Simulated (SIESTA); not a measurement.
Write the native input for SIESTA 5.4.2 that does the following.

```yaml
Task: relaxation of cell and atoms
Functional: PBE
Potentials_or_basis: PseudoDojo 0.4 standard (PBE files)
Basis: DZP (energy shift 0.003 Ry)
Grid_cutoff: 750 Ry
Energy_shift: 0.003 Ry
k_mesh: 8 × 8 × 8
Occupations: fermi-dirac, width 0.05 eV
Spin: no spin polarisation
optimiser: Broyden
force_tolerance: 0.01 eV/Å
stress_tolerance_GPa: 0.05
```

The system is SiC (Moissanite 3C).

```
Si C
1.0
     0.00000    2.17900    2.17900
     2.17900    0.00000    2.17900
     2.17900    2.17900    0.00000
Si C
1 1
Direct
  0.00000 0.00000 0.00000
  0.75000 0.75000 0.75000
```

These files were run (other wordings do the same):

SiC.fdf

```
SystemName                      SiC
SystemLabel                     SiC
NumberOfSpecies                 2
NumberOfAtoms                   2
%block ChemicalSpeciesLabel
  1  14 Si
  2   6 C
%endblock ChemicalSpeciesLabel

LatticeConstant                 1.0 Ang
%block LatticeVectors
     0.0000000000     2.1790000000     2.1790000000
     2.1790000000     0.0000000000     2.1790000000
     2.1790000000     2.1790000000     0.0000000000
%endblock LatticeVectors
AtomicCoordinatesFormat         Fractional
%block AtomicCoordinatesAndAtomicSpecies
     0.0000000000     0.0000000000     0.0000000000  1  Si
     0.7500000000     0.7500000000     0.7500000000  2  C
%endblock AtomicCoordinatesAndAtomicSpecies

%block kgrid.MonkhorstPack
    8   0   0  0.0
    0   8   0  0.0
    0   0   8  0.0
%endblock kgrid.MonkhorstPack
XC.Functional                   GGA
XC.Authors                      PBE
PAO.BasisSize                   DZP
PAO.EnergyShift                 0.003 Ry
Mesh.Cutoff                     750 Ry
OccupationFunction              FD
ElectronicTemperature           0.05 eV
MaxSCFIterations                120
SCF.MustConverge                false
SCF.Mixer.Method                Pulay
SCF.Mixer.Weight                0.25
SCF.Mixer.History               8
SCF.DM.Tolerance                5.0e-05
SCF.H.Tolerance                 1.0e-03 eV
WriteForces                     true
Charge.Mulliken                 end
MD.TypeOfRun                    Broyden
MD.Steps                        40
MD.MaxForceTol                  0.01 eV/Ang
MD.MaxDispl                     0.1 Ang
WriteCoorStep                   true
AtomCoorFormatOut               Fractional
MD.VariableCell                 true
MD.MaxStressTol                 0.05 GPa
```

Potentials or basis: PseudoDojo 0.4 standard (PBE files), DZP (energy shift 0.003 Ry).

Command:

```sh
$ siesta < SiC.fdf > SiC.out 2>&1
```

It gave:

```yaml
Relaxed_volume: 10.63 Å³/atom
Relaxed_cell: a = 3.110 Å, b = 3.110 Å, c = 3.110 Å, α = 60.00°, β = 60.00°, γ = 60.00°
Space_group_after_relaxing_to_0.05_Å: F-43m (No. 216)
Energy_gained_by_relaxing: 5.6 meV/atom
Ionic_steps: 3
Pressure_after_relaxing: 0.0 GPa
Band_gap_on_the_k_mesh: 1.37 eV, indirect (least direct gap 4.53 eV)
```

Caveat: the basis of atomic orbitals isn't converged, which shifts pressures, moduli and gaps.

Run time: 2.5 min on 1 thread of Intel(R) Xeon(R) Platinum 8488C (Sapphire Rapids) (shared host), peak memory 0.33 GiB.
